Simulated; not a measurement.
# MgAu: the change of phonon heat capacity and phonon entropy with temperature

Harmonic vibrational free energy, entropy and heat capacity at constant volume, per atom, from the force constants of a q mesh, imaginary modes left out; plane waves with PAW datasets, Gamma-centred k mesh. The results are calculated, by an electronic-structure code.

Structure of every row (space group Pm-3m, No. 221):
```
CELL_PARAMETERS angstrom
3.25880 0.00000 0.00000
0.00000 3.25880 0.00000
0.00000 0.00000 3.25880
ATOMIC_POSITIONS crystal
Mg 0.50000 0.50000 0.50000
Au 0.00000 0.00000 0.00000
```

Settings of every row: functional PBEsol; dispersion none; spin none; wave cutoff 420 eV; k mesh 16x16x16; occupations fermi dirac; smearing width 0.15 eV; pressure 0 GPa; phonon method linear response; q mesh 4x4x4.

Limits: metal sensitive to the k mesh; no spin-orbit coupling, which can matter with elements this heavy.

| row | temperature (K) | phonon heat capacity (kB/atom) | phonon entropy (kB/atom) | phonon free energy (meV/atom) |
| --- | --- | --- | --- | --- |
| 1 | 200 | 2.665 | 3.816 | -7.8 |
| 2 | 300 | ? | ? | ? |
| 3 | 400 | 2.907 | 5.764 | -92 |
| 4 | 500 | 2.94 | 6.416 | -144.6 |
| 5 | 600 | 2.958 | 6.954 | -202.3 |
| 6 | 700 | 2.969 | 7.411 | -264.2 |
| 7 | 800 | 2.976 | 7.808 | -329.8 |
| 8 | 900 | 2.981 | 8.159 | -398.6 |
| 9 | 1000 | 2.985 | 8.473 | -470.3 |

Question: what phonon heat capacity and phonon entropy should row 2 give?

Worked fit of phonon heat capacity. At high temperature a harmonic heat capacity falls short of its limit by a term in 1/T², so take t = (100 K / T)². The shown rows have t = 0.25, 0.0625, 0.04, 0.02778, 0.02041, 0.01562, 0.01235, 0.01. Least squares give phonon heat capacity = 3 − 1.5359 × t + 0.783 × t² kB/atom; a straight line predicts inner rows, each left out in turn, worse (root mean square 0.003 against 0.0002 kB/atom). All shown rows lie on it to the printed digit. The constant, 3 kB/atom, is to be held against the harmonic limit of 3 k_B an atom. The withheld row has t = 0.11111, so the fit gives 3 − 1.5359 × (0.11111) + 0.783 × (0.11111)² = 2.839 kB/atom.

The calculation gave 2.84 kB/atom. The fit lies 0.001 kB/atom (0.31 % of the column's range) below it, one unit of the last digit.

Worked fit of phonon entropy. Entropy rises as the heat capacity times the change of ln T, so take t = ln(T / 300 K). The shown rows have t = -0.4055, 0.2877, 0.5108, 0.6931, 0.8473, 0.9808, 1.0986, 1.204. Least squares give phonon entropy = 4.9489 + 2.83117 × t + 0.08272 × t² kB/atom; a straight line predicts inner rows, each left out in turn, worse (root mean square 0.022 against 0.0049 kB/atom). The rows lie off it by 0.002, -0.006, -0.001, 0.003, 0.004, 0.003, 0.000, -0.005 (root mean square 0.0035 kB/atom), a smooth pattern that one more power would take up: the form is only approximate. The slope at t = 0, 2.83 kB/atom, estimates the heat capacity at 300 K. The withheld row has t = 0, so the fit gives 4.9489 + 2.83117 × (0) + 0.08272 × (0)² = 4.949 kB/atom.

The calculation gave 4.936 kB/atom. The fit lies 0.013 kB/atom (0.28 % of the column's range) above it; its largest miss of a shown row is 0.006 kB/atom.

The other values of row 2: phonon free energy -45.7 meV/atom.

The PBEsol phonon run behind this took 30 min of wall time on 2 threads (processor not recorded). The program was a development build.
